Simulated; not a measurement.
# Hf3Al4C6: single points about a listed cell, part 2 of 2

How do energy, forces, pressure and gap of Hf3Al4C6 change under further strains and shifts, distortions that keep the symmetry? Each case is one self-consistent run.

DFT PBE, scalar-relativistic, plane waves, PAW. The steps go on from the part before.

### 4 A distortion that keeps the symmetry

The change: strain xx, yy, zz, yz, xz, xy = +4.0, +4.0, +2.5, +0.0, +0.0, +0.0 %; atoms moved by 0.10 Å root mean square, at most 0.17 Å.

input.yaml reads:

```yaml
crystal:
  lattice:
    - [1.7312134344, 0.9995165423, 16.7135905984]
    - [-1.7312134344, 0.9995165423, 16.7135905984]
    - [0.0, -1.9990330847, 16.7135905984]
  atoms:
    - { symbol: Hf, position: [0.613127047, 0.613127047, 0.613127047] }
    - { symbol: Hf, position: [0.386872953, 0.386872953, 0.386872953] }
    - { symbol: Hf, position: [0.0, 0.0, 0.0] }
    - { symbol: Al, position: [0.2314595204, 0.2314595204, 0.2314595204] }
    - { symbol: Al, position: [0.8502187217, 0.8502187217, 0.8502187217] }
    - { symbol: Al, position: [0.7685404796, 0.7685404796, 0.7685404796] }
    - { symbol: Al, position: [0.1497812783, 0.1497812783, 0.1497812783] }
    - { symbol: C, position: [0.309408386, 0.309408386, 0.309408386] }
    - { symbol: C, position: [0.1913391099, 0.1913391099, 0.1913391099] }
    - { symbol: C, position: [0.0796132088, 0.0796132088, 0.0796132088] }
    - { symbol: C, position: [0.690591614, 0.690591614, 0.690591614] }
    - { symbol: C, position: [0.9203867912, 0.9203867912, 0.9203867912] }
    - { symbol: C, position: [0.8086608901, 0.8086608901, 0.8086608901] }
basis:
  ecutwfc: 420
kpoints:
  mp_grid: { grid: [12, 12, 12] }
hamiltonian:
  xc: pbe
scf:
  occupations: { method: gaussian, width: 0.1 }
output:
  forces: true
  stress: true
  eigenvalues: true
  populations: true
  write_density: true
  write_potential: true
  elf: true
  volumetric_format: npy
```

On the command line:

```
dft run input.yaml --threads 2 --pin off --max-ram 3584MiB --backend cpu --events-out ev --progress --plain --runs-dir out
```

The program printed:

```text
Warning: RAYON_NUM_THREADS=2 ignored (pool sized by the plan → 2); use --threads N
basis.fft_grid_basis auto: the FFT boxes are laid along the combinations [[1, -1, 0], [0, 1, 0], [0, -1, 1]] of the cell's own vectors, 3.462, 16.833 and 3.462 Å long. The dense box has 24×120×24 points. Along the cell's own vectors, as sized, it would have 120×120×120, 25.00 times as many. Of the 12 symmetry operations that the crystal satisfies within crystal.symmetry.tolerance (time reversal apart; of a slab, those that keep its plane) the dense box along the cell's own vectors carries 12, and the one as laid loses 8 of those. basis.fft_grid_basis: typed keeps the cell's own vectors: state it where this run's energies or levels are differenced outside the engine with another run's, or held beside a run that keeps those vectors. Those combinations have planes normal to reciprocal vector 3, as the cell's own vectors have. Each planar average written beside output.write_density, output.write_potential has a row for each plane of the box: 24. The volumetric files lie along those combinations, not along the cell's own vectors: a cube or XSF file states them, and fields.json those of NumPy files.
Engine: dft, x86_64-unknown-linux-gnu
Pseudopotentials: kind: paw
Pseudopotential: Hf, paw, valence charge 26, recommended cutoff 420 eV (normal), Hf.paw
Pseudopotential: Al, paw, valence charge 3, recommended cutoff 420 eV (normal), Al.paw
Pseudopotential: C, paw, valence charge 4, recommended cutoff 420 eV (normal), C.paw
Functional definition: PBE
  parameter kappa = 0.804
  parameter beta = 0.06672455060314922
  exchange = pbe_x(kappa = kappa, mu = beta*pi^2/3)
  correlation = pbe_c(beta = beta)
Crystal: 13 atoms, lattice volume = 173.525 Å³
Basis set: ecut = 420 eV, 3409 PW (Γ), FFT grids on a1−a2, a2, −a2+a3, exchange–correlation on 48×240×48 points (8 copies of the dense FFT grid, shifted against one another)
Bands: 70, of which v1, the nominal top of the filled ones, is band 57 counted from 1 (56 counted from 0)
Symmetry: 12 space group operations
Space group: R-3m (ITA 166), of the structure as read, at distance tolerance 5.6e-5 Å
k-points: 189 of 1728
Non-local potential: Hf, projectors of the file, l = 0: 3, l = 1: 2, l = 2: 2, l = 3: 3
Non-local potential: Al, projectors of the file, l = 0: 2, l = 1: 2, l = 2: 1
Non-local potential: C, projectors of the file, l = 0: 2, l = 1: 2, l = 2: 1
PAW form: soft (Blöchl's): semilocal exchange-correlation on the pseudo side does not see the compensation charge
PAW one-centre angular grid: Hf, 590 points (default); XC on 64 Gauss nodes
PAW one-centre angular grid: Al, 110 points (default); XC on 64 Gauss nodes
PAW one-centre angular grid: C, 110 points (default); XC on 64 Gauss nodes
Initial density: superposition of atomic densities (neutral atoms: chi_scale 0, normalization atom), corrected by the library's trained network
Initial wavefunctions: pseudopotential atomic-orbital guess
Functional: x = pbe(κ = 0.804, μ = 0.2195149727645171), c = pbe(β = 0.06672455060314922)
SCF iter   1: F=—  HF=-50824.227649 eV  |F-HF|=—  |Δ(HF+E_count)|=         —  Δρ=3.53e-3  dr2=3.18e-1  ethr=1.77e-3  ⟨swp⟩=5.8  Hψ=50373  notcnv=0  defer=74
preconditioner: auto → Kerker (q_TF=auto, 2.544 Å⁻¹)  [metal: Δε(μ)=0.033 eV  Ē_g=11.449 eV  σ=0.100 eV  W_gap=0.19  n_scr=60 (ndim 8)  ℏωp=26.7 eV  f_vac=0.000  D(μ)=1.28/eV (n_scr^D=6)]
SCF iter   2: F=—  HF=-50824.215100 eV  |F-HF|=—  |Δ(HF+E_count)|=   1.25e-2  Δρ=2.17e-3  dr2=1.90e-1  ethr=2.79e-4  ⟨swp⟩=1.0  Hψ=15309  notcnv=0  defer=97
SCF iter   3: F=—  HF=-50824.201816 eV  |F-HF|=—  |Δ(HF+E_count)|=   1.33e-2  Δρ=8.98e-4  dr2=3.82e-2  ethr=1.66e-4  ⟨swp⟩=1.6  Hψ=12800  notcnv=0  defer=97
SCF iter   4: F=—  HF=-50824.199068 eV  |F-HF|=—  |Δ(HF+E_count)|=   2.75e-3  Δρ=8.47e-4  dr2=1.09e-2  ethr=3.35e-5  ⟨swp⟩=2.0  Hψ=16604  notcnv=0  defer=97
SCF iter   5: F=—  HF=-50824.197904 eV  |F-HF|=—  |Δ(HF+E_count)|=   1.16e-3  Δρ=4.15e-4  dr2=4.86e-3  ethr=9.56e-6  ⟨swp⟩=2.0  Hψ=13285  notcnv=0  defer=97
SCF iter   6: F=—  HF=-50824.197522 eV  |F-HF|=—  |Δ(HF+E_count)|=   3.82e-4  Δρ=2.49e-4  dr2=2.08e-3  ethr=4.27e-6  ⟨swp⟩=2.0  Hψ=14935  notcnv=0  defer=97
SCF iter   7: F=—  HF=-50824.197365 eV  |F-HF|=—  |Δ(HF+E_count)|=   1.57e-4  Δρ=2.14e-4  dr2=1.15e-3  ethr=1.82e-6  ⟨swp⟩=2.0  Hψ=14474  notcnv=0  defer=97
SCF iter   8: F=—  HF=-50824.197135 eV  |F-HF|=—  |Δ(HF+E_count)|=   2.30e-4  Δρ=1.29e-4  dr2=2.00e-4  ethr=1.01e-6  ⟨swp⟩=2.0  Hψ=22149  notcnv=0  defer=97
SCF iter   9: F=—  HF=-50824.197114 eV  |F-HF|=—  |Δ(HF+E_count)|=   2.14e-5  Δρ=8.16e-5  dr2=3.87e-5  ethr=1.76e-7  ⟨swp⟩=2.0  Hψ=22372  notcnv=0  defer=168
SCF iter  10: F=—  HF=-50824.197199 eV  |F-HF|=—  |Δ(HF+E_count)|=   8.54e-5  Δρ=3.57e-5  dr2=4.14e-6  ethr=3.39e-8  ⟨swp⟩=2.0  Hψ=23538  notcnv=0  defer=1390
SCF iter  11: F=—  HF=-50824.197198 eV  |F-HF|=—  |Δ(HF+E_count)|=   5.15e-7  Δρ=1.15e-5  dr2=3.73e-7  ethr=3.63e-9  ⟨swp⟩=2.0  Hψ=17749  notcnv=0  defer=1390
SCF iter  12: F=-50824.197198 eV  HF=-50824.197199 eV  |F-HF|=5.13e-8  |Δ(HF+E_count)|=   9.31e-8  Δρ=4.23e-6  dr2=6.98e-8  ethr=8.77e-11  ⟨swp⟩=13.5  Hψ=94546  notcnv=0
SCF 1 converged in 12 iterations: F = -50824.197198 eV  dr2 = 6.98e-8
SCF converged after 12 iterations
Free energy (F): -50824.197198 eV
Harris-Foulkes:  -50824.197199 eV  (|F-HF|=5.13e-8)
Internal energy: -50824.191245 eV  (E = F + TS)
E sigma→0 (E₀):  -50824.194222 eV
Entropy (-TS):   -0.005953 eV (-0.458 meV/atom)
Fermi energy:    12.597128 eV
--- Per-component energies (eV) ---
  E_band       = -219.461834
  E_kinetic    = 1869.031909
  E_local      = -48850.873000  (includes V_loc(G=0)·N_el)
  E_nonlocal   = -3536.498329
  E_hartree    = 23669.259127
  E_xc         = -1342.680208
  E_vxc        = -1265.953496  (∫ρ·V_xc dr)
  E_paw        = -23240.752632  (= ΣΔE_a)
  E_vpaw       = 4226.280772  (= ΣTr[D̂ρ^β])
  E_aug_tail   = 0.000026  (compensation charges beyond the density's cutoff)
  E_ewald      = 608.321862
  E_smearing   = -0.005953  (= −TS)
  E_closure    = 0.000000  (closes the sum)
  Σ components = -50824.197198   (vs F -50824.197198, Δ=0.00e0)
--- Forces (eV/Å), atoms counted from 1 ---
  atom   1  Hf     0.00000000    -0.00000000     0.48927343
  atom   2  Hf    -0.00000000     0.00000000    -0.48927343
  atom   3  Hf     0.00000000     0.00000000     0.00000000
  atom   4  Al     0.00000000    -0.00000000     0.80195175
  atom   5  Al    -0.00000000    -0.00000000     1.12453696
  atom   6  Al    -0.00000000     0.00000000    -0.80195175
  atom   7  Al     0.00000000     0.00000000    -1.12453696
  atom   8  C      0.00000000     0.00000000    -2.17430498
  atom   9  C     -0.00000000    -0.00000000     0.70767803
  atom  10  C      0.00000000    -0.00000000     1.08945134
  atom  11  C     -0.00000000    -0.00000000     2.17430498
  atom  12  C     -0.00000000     0.00000000    -1.08945134
  atom  13  C      0.00000000     0.00000000    -0.70767803
  max |Σ_I F_I| component: 4.04e-28 eV/Å
--- Stress (GPa, compression-positive) ---
      -16.330970       0.000000      -0.000000
        0.000000     -16.330970      -0.000000
       -0.000000      -0.000000     -11.457611
  P = ⅓ Tr σ = -14.7065 GPa (-147.065 kbar)
--- Band table (eV; the first three rows and the last of 189) ---
  k-point 0: bands = ["-49.5474", "-49.5473", "-48.7457", "-18.2967", "-18.2593", "-18.0463", "-18.0463", "-18.0457", "-18.0457", "-17.4872", "-17.3037", "-17.3037", "-0.6292", "0.3660", "0.4012", "0.4736", "0.4742", "0.4969", "0.4969", "0.4971", "0.4971", "0.5042", "0.5042", "0.5042", "0.5042", "0.5121", "0.5301", "0.5301", "0.5905", "1.2200", "1.2840", "1.2988", "1.2988", "1.3132", "1.3132", "1.3429", "1.6686", "1.7173", "3.5044", "5.9131", "7.6685", "7.6896", "9.5575", "9.5575", "10.2987", "10.3880", "10.3880", "10.4233", "11.1003", "11.1003", "11.2781", "11.2781", "12.1001", "12.1001", "12.8453", "12.9922", "12.9922", "13.8833", "13.8833", "14.3631", "14.6362", "14.6362", "14.7568", "15.7449", "15.9101", "16.1395", "16.3206", "16.3206", "16.6379", "16.6379"]
  k-point 1: bands = ["-49.5466", "-49.5465", "-48.7448", "-18.2911", "-18.2566", "-18.0666", "-18.0657", "-18.0510", "-18.0501", "-17.4844", "-17.3251", "-17.3085", "-0.5426", "0.3972", "0.4282", "0.4751", "0.4755", "0.4892", "0.4942", "0.4980", "0.4982", "0.5014", "0.5024", "0.5040", "0.5040", "0.5279", "0.5279", "0.6106", "0.6589", "1.2257", "1.2852", "1.2949", "1.3002", "1.3118", "1.3129", "1.3405", "1.7303", "1.7982", "3.4761", "6.0123", "7.6408", "7.7800", "9.5641", "9.6204", "9.8023", "10.1489", "10.4005", "10.5830", "10.8077", "10.9895", "11.0802", "11.2062", "11.7706", "12.0632", "12.1617", "12.5350", "12.8941", "13.8690", "14.2821", "14.4995", "14.6684", "14.8318", "14.9047", "15.7539", "15.9728", "16.2010", "16.3398", "16.4087", "16.7615", "17.0254"]
  k-point 2: bands = ["-49.5443", "-49.5442", "-48.7424", "-18.2759", "-18.2494", "-18.1226", "-18.1186", "-18.0636", "-18.0624", "-17.4776", "-17.3826", "-17.3217", "-0.2882", "0.4400", "0.4527", "0.4787", "0.4787", "0.4870", "0.4905", "0.4981", "0.4988", "0.5006", "0.5007", "0.5037", "0.5037", "0.5223", "0.5223", "0.8738", "0.9373", "1.2407", "1.2885", "1.2929", "1.3041", "1.3089", "1.3120", "1.3340", "1.9277", "1.9980", "3.3924", "6.2762", "7.6323", "7.9916", "9.1429", "9.2817", "9.5324", "9.7755", "9.9968", "10.3891", "10.4770", "10.7342", "10.8587", "11.0033", "11.0091", "11.4011", "11.8977", "12.0448", "12.3918", "13.4819", "14.2442", "14.6172", "15.0888", "15.3109", "15.4876", "15.8139", "16.1004", "16.4143", "16.4278", "16.8980", "17.1938", "17.2012"]
  k-point 188: bands = ["-49.5474", "-49.5473", "-48.7457", "-18.2967", "-18.2593", "-18.0463", "-18.0463", "-18.0457", "-18.0457", "-17.4872", "-17.3037", "-17.3037", "-0.6266", "0.2792", "0.4239", "0.4727", "0.4743", "0.4781", "0.4969", "0.4969", "0.4971", "0.4971", "0.5042", "0.5042", "0.5042", "0.5042", "0.5301", "0.5301", "0.8084", "1.2370", "1.2549", "1.2840", "1.2988", "1.2988", "1.3132", "1.3132", "1.3429", "2.0431", "3.4210", "6.1625", "6.8567", "8.8177", "9.1596", "9.5577", "9.5577", "10.3854", "10.3854", "11.1678", "11.1678", "11.2033", "11.2033", "11.2373", "12.1162", "12.1162", "12.5427", "12.9858", "12.9858", "13.8834", "13.8834", "14.5830", "14.5973", "14.6350", "14.6350", "15.7042", "16.0419", "16.3253", "16.3253", "16.5182", "16.5445", "16.6409"]
--- Löwdin populations: 13 sites ---
  site symbol       q [e]
     0     Hf     25.1046
     1     Hf     25.1046
     2     Hf     25.2021
     3     Al      2.2511
     4     Al      2.0903
     5     Al      2.2511
     6     Al      2.0903
     7      C      4.7686
     8      C      5.1369
     9      C      4.8665
    10      C      4.7686
    11      C      4.8665
    12      C      5.1369
  spilling = 0.003173 (of n_electrons = 114.000000)
```

Run time: 80 s. Hardware: 2 threads of AMD EPYC 7R43 (Zen 3), shared host; peak memory 1.6 GiB.

Per atom:

```
atom  Löwdin electrons
 Hf1             25.10
 Hf2             25.10
 Hf3             25.20
 Al4              2.25
 Al5              2.09
 Al6              2.25
 Al7              2.09
  C8              4.77
  C9              5.14
 C10              4.87
 C11              4.77
 C12              4.87
 C13              5.14
```

The Löwdin counts miss 0.36 of the 114 electrons, which the atomic orbitals do not span, so they are no charges.

The maps below are laid out on this run's own conventional cell (a, b, c = 3.462, 3.462, 50.141 Å).

Density in a lattice plane of the grid's cell (edges 3.46 and 50.14 Å, at 0.000 of the third edge), which holds Hf and Al and C.

Ten even steps from '0' (0.03 e/Å³) to '9' (35.47 e/Å³):
```
000000
000000
000000
000000
000000
000000
000000
100000
000000
000000
000000
100000
000000
000000
000000
000000
000000
000000
000000
920002
```
Columns run along the first of these edges and rows up along the second, over one cell in 6 and 20 even steps from the bottom left corner. Atoms in the plane (fractional): Hf at (1.00, 0.61), Hf at (0.00, 0.39), Hf at (0.00, 0.00), Al at (0.00, 0.23), Al at (0.00, 0.85), Al at (0.00, 0.77), Al at (1.00, 0.15), C at (0.00, 0.31), C at (0.00, 0.19), C at (0.00, 0.08), C at (1.00, 0.69), C at (1.00, 0.92), C at (1.00, 0.81).

ELF in the same plane.

Values, 12 rows by 6 columns:
```
0.11 0.77 0.65 0.30 0.65 0.77
0.63 0.47 0.28 0.24 0.28 0.47
0.19 0.46 0.65 0.70 0.66 0.46
0.56 0.28 0.10 0.21 0.10 0.28
0.08 0.22 0.65 0.80 0.66 0.22
0.03 0.08 0.28 0.39 0.28 0.08
0.08 0.22 0.66 0.80 0.65 0.22
0.56 0.28 0.10 0.21 0.10 0.28
0.19 0.46 0.66 0.70 0.65 0.46
0.63 0.47 0.28 0.24 0.28 0.47
0.11 0.77 0.65 0.30 0.65 0.77
0.75 0.82 0.10 0.22 0.10 0.82
```
Columns run along the first of these edges and rows up along the second, over one cell in 6 and 12 even steps from the bottom left corner. Atoms in the plane (fractional): Hf at (1.00, 0.61), Hf at (0.00, 0.39), Hf at (0.00, 0.00), Al at (0.00, 0.23), Al at (0.00, 0.85), Al at (0.00, 0.77), Al at (1.00, 0.15), C at (0.00, 0.31), C at (0.00, 0.19), C at (0.00, 0.08), C at (1.00, 0.69), C at (1.00, 0.92), C at (1.00, 0.81).

Both are smooth fields of the valence electrons: close to the nuclei they are not physical.

Maxima of ELF outside the ion cores: 0.89 on the C–Al line, 1.0 Å from C; 0.87 on the Al–C line, 0.9 Å from Al; 0.82 beside C, off the lines to its neighbours, 0.8 Å from C.

### 5 Results

The summary covers parts 1 to 2.

| step | case | energy (meV/atom) | pressure (GPa) | largest force (eV/Å) | gap on the mesh (eV) |
| --- | --- | --- | --- | --- | --- |
|  | listed cell, run earlier | 0 | 0.2 | 0.09 | 0.00 |
| 2 | a change within the space group | +75.6 | -15.9 | 0.93 | 0.00 |
| 3 | a change within the space group | +189.0 | 26.4 | 2.40 | 0.00 |
| 4 | a distortion that keeps the symmetry | +125.9 | -14.7 | 2.17 | 0.00 |

Energies are counted from the listed cell, with the smearing taken to zero. A gap of 0.00 means none on the mesh at this level.

**Reading.** At the listed geometry the pressure is 0.2 GPa and the largest force 0.09 eV/Å: not this functional's equilibrium. No comparable point lies below the listed cell. The costliest is step 3, at 189 meV/atom. Among the distorted cells of the listed formula and level the largest force, 2.40 eV/Å, comes in step 3, shared by 2 atoms. The distorted cells of the listed formula and level show no gap on the mesh. The runs treat Hf without spin-orbit coupling.
